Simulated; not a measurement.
# ZrO2 (P2_1/c): the equilibrium volume

At what volume is ZrO2 (P2_1/c) free of pressure?

Method: DFT PBEsol, scalar-relativistic, plane waves, PAW.

3 further runs of the same task are left out: 3 set aside as unsound or not needed. Runs told in other sessions of the task aren't counted.

**1. The structure to begin with**

It takes space group P2_1/c (No. 14, monoclinic). Conventional cell: a = 5.154 Å, b = 5.228 Å, c = 5.330 Å, α = 90.00°, β = 99.44°, γ = 90.00°. Zr (site symmetry 1) is surrounded by 7 O at 2.06 to 2.26 Å. Around O (site symmetry 1) lie 3 Zr at 2.06 to 2.16 Å. O (site symmetry 1) has 4 Zr at 2.16 to 2.26 Å in its first shell of neighbours.

Structure file:

```cif
data_structure
_symmetry_space_group_name_H-M 'P 1'
_symmetry_Int_Tables_number 1
_cell_length_a 5.1540
_cell_length_b 5.2281
_cell_length_c 5.3297
_cell_angle_alpha 90.000
_cell_angle_beta 99.437
_cell_angle_gamma 90.000
_cell_volume 141.67
loop_
_atom_site_label
_atom_site_type_symbol
_atom_site_fract_x
_atom_site_fract_y
_atom_site_fract_z
_atom_site_occupancy
Zr1 Zr 0.72369 0.95785 0.79040 1
Zr2 Zr 0.72369 0.54215 0.29040 1
Zr3 Zr 0.27631 0.45785 0.70960 1
Zr4 Zr 0.27631 0.04215 0.20960 1
O1 O 0.06921 0.16629 0.84383 1
O2 O 0.06921 0.33371 0.34383 1
O3 O 0.55070 0.25742 0.02140 1
O4 O 0.44930 0.75742 0.47860 1
O5 O 0.55070 0.24258 0.52140 1
O6 O 0.44930 0.74258 0.97860 1
O7 O 0.93079 0.66629 0.65617 1
O8 O 0.93079 0.83371 0.15617 1
```

**2. At the starting volume (PBEsol, 4×4×4 mesh)**

The input, input.yaml:

```yaml
crystal:
  lattice:
    - [5.1539878368, 0.0, 0.0]
    - [0.0, 5.22810872, 0.0]
    - [-0.8738660202, 0.0, 5.2575678148]
  atoms:
    - { symbol: Zr, position: [0.72369083, 0.95785343, 0.79040241] }
    - { symbol: Zr, position: [0.72369083, 0.54214657, 0.29040241] }
    - { symbol: Zr, position: [0.27630917, 0.45785343, 0.70959759] }
    - { symbol: Zr, position: [0.27630917, 0.04214657, 0.20959759] }
    - { symbol: O, position: [0.0692086, 0.16628806, 0.84382813] }
    - { symbol: O, position: [0.0692086, 0.33371194, 0.34382813] }
    - { symbol: O, position: [0.55069697, 0.25742044, 0.02139567] }
    - { symbol: O, position: [0.44930303, 0.75742044, 0.47860433] }
    - { symbol: O, position: [0.55069697, 0.24257956, 0.52139567] }
    - { symbol: O, position: [0.44930303, 0.74257956, 0.97860433] }
    - { symbol: O, position: [0.9307914, 0.66628806, 0.65617187] }
    - { symbol: O, position: [0.9307914, 0.83371194, 0.15617187] }
basis:
  ecutwfc: 420
kpoints:
  mp_grid: { grid: [4, 4, 4] }
hamiltonian:
  xc: pbesol
scf:
  occupations: { method: gaussian, width: 0.1 }
output:
  forces: true
  stress: true
  eigenvalues: true
```

Started as:

```sh
> dft run input.yaml --threads 8 --pin off --max-ram 16384MiB --backend cpu --events-out ev --progress --plain --runs-dir out
```

Output:

```text
Warning: RAYON_NUM_THREADS=8 ignored (pool sized by the plan → 8); use --threads N
Engine: dft, x86_64-unknown-linux-gnu
Pseudopotentials: kind: paw
Pseudopotential: Zr, paw, valence charge 12, recommended cutoff 420 eV (normal), Zr.paw
Pseudopotential: O, paw, valence charge 6, recommended cutoff 420 eV (normal), O.paw
Functional definition: PBEsol
  exchange = pbesol_x
  correlation = pbesol_c
Crystal: 12 atoms, lattice volume = 141.668 Å³
Basis set: ecut = 420 eV, 2769 PW (Γ), exchange–correlation on 72×72×72 points (8 copies of the dense FFT grid, shifted against one another)
Bands: 60, of which v1, the nominal top of the filled ones, is band 48 counted from 1 (47 counted from 0)
Symmetry: 4 space group operations
Space group: P21/c (ITA 14), of the structure as read, at distance tolerance 5.2e-5 Å
k-points: 30 of 64
Non-local potential: Zr, projectors of the file, l = 0: 3, l = 1: 2, l = 2: 2, l = 3: 2
Non-local potential: O, projectors of the file, l = 0: 2, l = 1: 2, l = 2: 1
PAW form: soft (Blöchl's): semilocal exchange-correlation on the pseudo side does not see the compensation charge
PAW frozen core: Zr, regenerated for the run's functional, and the local potential with it (the file was generated under x = pbe(κ = 0.804, μ = 0.2195149727645171), c = pbe(β = 0.06672455060314922))
PAW frozen core: O, regenerated for the run's functional, and the local potential with it (the file was generated under x = pbe(κ = 0.804, μ = 0.2195149727645171), c = pbe(β = 0.06672455060314922))
PAW one-centre angular grid: Zr, 590 points (default); XC on 64 Gauss nodes
PAW one-centre angular grid: O, 110 points (default); XC on 64 Gauss nodes
Initial density: superposition of atomic densities (neutral atoms: chi_scale 0, normalization atom), corrected by the library's trained network
Initial wavefunctions: pseudopotential atomic-orbital guess
Functional: x = pbesol(κ = 0.804, μ = 0.12345679012345678), c = pbesol(β = 0.046)
SCF iter   1: F=—  HF=-21023.159682 eV  |F-HF|=—  |Δ(HF+E_count)|=         —  Δρ=1.84e-2  dr2=3.97e-1  ethr=1.77e-3  ⟨swp⟩=5.0  Hψ=6857  notcnv=0
preconditioner: auto → Resta (q_TF=auto, 2.557 Å⁻¹)  ε∞=4.1  [insulator: Δε(μ)=3.387 eV  Ē_g=16.523 eV  σ=0.100 eV  W_gap=1.00  n_scr=34 (ndim 8)  ℏωp=29.3 eV  f_vac=0.028  D(μ)=0.00/eV (n_scr^D=0)  ε∞_Penn≈4.1]
SCF iter   2: F=—  HF=-21023.070480 eV  |F-HF|=—  |Δ(HF+E_count)|=   8.92e-2  Δρ=5.05e-3  dr2=2.34e-2  ethr=4.14e-4  ⟨swp⟩=2.0  Hψ=3098  notcnv=0  defer=184
SCF iter   3: F=—  HF=-21023.065978 eV  |F-HF|=—  |Δ(HF+E_count)|=   4.50e-3  Δρ=1.78e-3  dr2=2.70e-3  ethr=2.43e-5  ⟨swp⟩=2.0  Hψ=2473  notcnv=0  defer=94
automatic band count: iteration 3 solves 57 bands in place of 60: the levels show a gap, and the empty bands left out lie too high to hold charge; the band table lists the bands solved (type scf.n_extra_bands for more)
SCF iter   4: F=—  HF=-21023.066220 eV  |F-HF|=—  |Δ(HF+E_count)|=   2.42e-4  Δρ=3.72e-4  dr2=1.85e-4  ethr=2.81e-6  ⟨swp⟩=2.0  Hψ=2861  notcnv=0  defer=94
SCF iter   5: F=—  HF=-21023.066230 eV  |F-HF|=—  |Δ(HF+E_count)|=   9.27e-6  Δρ=1.97e-4  dr2=5.18e-5  ethr=1.92e-7  ⟨swp⟩=2.0  Hψ=2576  notcnv=0  defer=94
SCF iter   6: F=—  HF=-21023.066208 eV  |F-HF|=—  |Δ(HF+E_count)|=   2.17e-5  Δρ=3.72e-5  dr2=2.29e-6  ethr=5.39e-8  ⟨swp⟩=2.0  Hψ=2450  notcnv=0  defer=94
SCF iter   7: F=—  HF=-21023.066210 eV  |F-HF|=—  |Δ(HF+E_count)|=   1.88e-6  Δρ=9.88e-6  dr2=1.84e-7  ethr=2.39e-9  ⟨swp⟩=2.0  Hψ=2328  notcnv=0  defer=94
SCF iter   8: F=-21023.066210 eV  HF=-21023.066210 eV  |F-HF|=4.04e-9  |Δ(HF+E_count)|=   1.71e-7  Δρ=2.26e-6  dr2=8.18e-9  ethr=1.04e-10  ⟨swp⟩=9.6  Hψ=6441  notcnv=0
SCF 1 converged in 8 iterations: F = -21023.066210 eV  dr2 = 8.18e-9
SCF converged after 8 iterations
Free energy (F): -21023.066210 eV
Harris-Foulkes:  -21023.066210 eV  (|F-HF|=4.04e-9)
Internal energy: -21023.066210 eV  (E = F + TS)
E sigma→0 (E₀):  -21023.066210 eV
Fermi energy:    12.055395 eV
--- Per-component energies (eV) ---
  E_band       = -382.199921
  E_kinetic    = 2740.748086
  E_local      = -5094.284264  (includes V_loc(G=0)·N_el)
  E_nonlocal   = 694.656699
  E_hartree    = 1700.298466
  E_xc         = -1232.397726
  E_vxc        = -1519.399309  (∫ρ·V_xc dr)
  E_paw        = -12813.801700  (= ΣΔE_a)
  E_vpaw       = -604.539223  (= ΣTr[D̂ρ^β])
  E_aug_tail   = 0.019827  (compensation charges beyond the density's cutoff)
  E_ewald      = -7019.250783
  E_core_change = 0.945185  (= ΣΔE_core)
  E_smearing   = -0.000000  (= −TS)
  E_closure    = 0.000000  (closes the sum)
  Σ components = -21023.066210   (vs F -21023.066210, Δ=0.00e0)
--- Forces (eV/Å), atoms counted from 1 ---
  atom   1  Zr    -0.03803722    -0.06755305     0.01570357
  atom   2  Zr    -0.03803722     0.06755305     0.01570357
  atom   3  Zr     0.03803722    -0.06755305    -0.01570357
  atom   4  Zr     0.03803722     0.06755305    -0.01570357
  atom   5  O     -0.00788234    -0.00784274     0.02948636
  atom   6  O     -0.00788234     0.00784274     0.02948636
  atom   7  O     -0.04321864     0.00084142     0.00836286
  atom   8  O      0.04321864     0.00084142    -0.00836286
  atom   9  O     -0.04321864    -0.00084142     0.00836286
  atom  10  O      0.04321864    -0.00084142    -0.00836286
  atom  11  O      0.00788234    -0.00784274    -0.02948636
  atom  12  O      0.00788234     0.00784274    -0.02948636
  max |Σ_I F_I| component: 6.94e-18 eV/Å
--- Stress (GPa, compression-positive) ---
       -3.196192       0.000000      -0.363572
        0.000000      -3.207004       0.000000
       -0.363572       0.000000      -3.338056
  P = ⅓ Tr σ = -3.2471 GPa (-32.471 kbar)
--- Band table (eV; the first three rows and the last of 30) ---
  k-point 0: bands = ["-37.1359", "-37.0738", "-37.0663", "-37.0650", "-15.8206", "-15.7580", "-15.7538", "-15.4172", "-15.3275", "-15.2772", "-15.2136", "-15.1805", "-15.1430", "-15.1143", "-15.0698", "-14.9903", "-7.2356", "-6.2384", "-6.0543", "-5.9784", "-5.4519", "-5.3609", "-5.1484", "-5.0347", "5.2219", "5.2325", "5.7296", "5.8525", "5.8653", "6.2176", "7.0306", "7.1919", "7.4542", "7.6363", "7.7358", "7.7808", "8.3916", "8.4566", "8.4807", "8.5020", "8.6728", "9.1215", "9.1661", "9.4414", "9.6542", "9.7649", "10.0799", "10.2669", "14.2234", "14.5864", "14.8847", "15.1537", "15.2081", "15.6285", "15.7781", "16.0522", "16.0907"]
  k-point 1: bands = ["-37.1265", "-37.0816", "-37.0665", "-37.0665", "-15.7652", "-15.7044", "-15.6643", "-15.4766", "-15.4178", "-15.2295", "-15.2237", "-15.2021", "-15.1498", "-15.1093", "-15.0827", "-15.0805", "-6.9921", "-6.1700", "-6.0408", "-5.9690", "-5.5193", "-5.4403", "-5.2749", "-5.1023", "5.3780", "5.5160", "5.8453", "5.9950", "6.2393", "6.4404", "6.8445", "7.1108", "7.1421", "7.5835", "7.7266", "7.8718", "8.0187", "8.2549", "8.3527", "8.5660", "8.7736", "8.8809", "9.0739", "9.3335", "9.6253", "9.7072", "9.9132", "10.0376", "14.3020", "14.6124", "14.6407", "15.0304", "15.5549", "15.6299", "16.0216", "16.0391", "16.2718"]
  k-point 2: bands = ["-37.1038", "-37.1038", "-37.0668", "-37.0668", "-15.6208", "-15.6208", "-15.5839", "-15.5839", "-15.4174", "-15.4174", "-15.1799", "-15.1799", "-15.1677", "-15.1677", "-15.1029", "-15.1029", "-6.4228", "-6.4228", "-6.0400", "-6.0400", "-5.4818", "-5.4818", "-5.3130", "-5.3130", "5.7416", "5.7416", "6.1854", "6.1854", "6.5353", "6.5353", "6.8481", "6.8481", "7.2287", "7.2287", "7.5402", "7.5402", "7.9246", "7.9246", "8.4248", "8.4248", "8.7568", "8.7568", "9.2567", "9.2567", "9.5270", "9.5270", "9.8116", "9.8116", "14.4669", "14.4669", "14.7448", "14.7448", "15.6892", "15.6892", "16.1691", "16.1691", "16.3171"]
  k-point 29: bands = ["-37.0937", "-37.0937", "-37.0767", "-37.0767", "-15.7843", "-15.7843", "-15.7268", "-15.7268", "-15.2130", "-15.2130", "-15.1436", "-15.1436", "-15.1273", "-15.1273", "-15.0538", "-15.0538", "-6.5324", "-6.5324", "-6.2732", "-6.2732", "-5.2750", "-5.2750", "-5.1603", "-5.1603", "5.9761", "5.9761", "6.2649", "6.2649", "6.4636", "6.4636", "6.8474", "6.8474", "7.5445", "7.5445", "7.6371", "7.6371", "8.0468", "8.0468", "8.1655", "8.1655", "8.7881", "8.7881", "9.0632", "9.0632", "9.2535", "9.2535", "9.5888", "9.5888", "14.3125", "14.3125", "14.8465", "14.8465", "15.2305", "15.2305", "15.5775", "15.5775", "16.4217"]
```

It took 1.6 s on 8 threads of INTEL XEON PLATINUM 8581C at 2.10GHz (Emerald Rapids), shared host; peak memory 0.85 GiB.

Result: volume 11.806 Å³/atom, pressure -3.25 GPa, mesh gap 3.58 eV.

(Continued in part 2 of 2.)
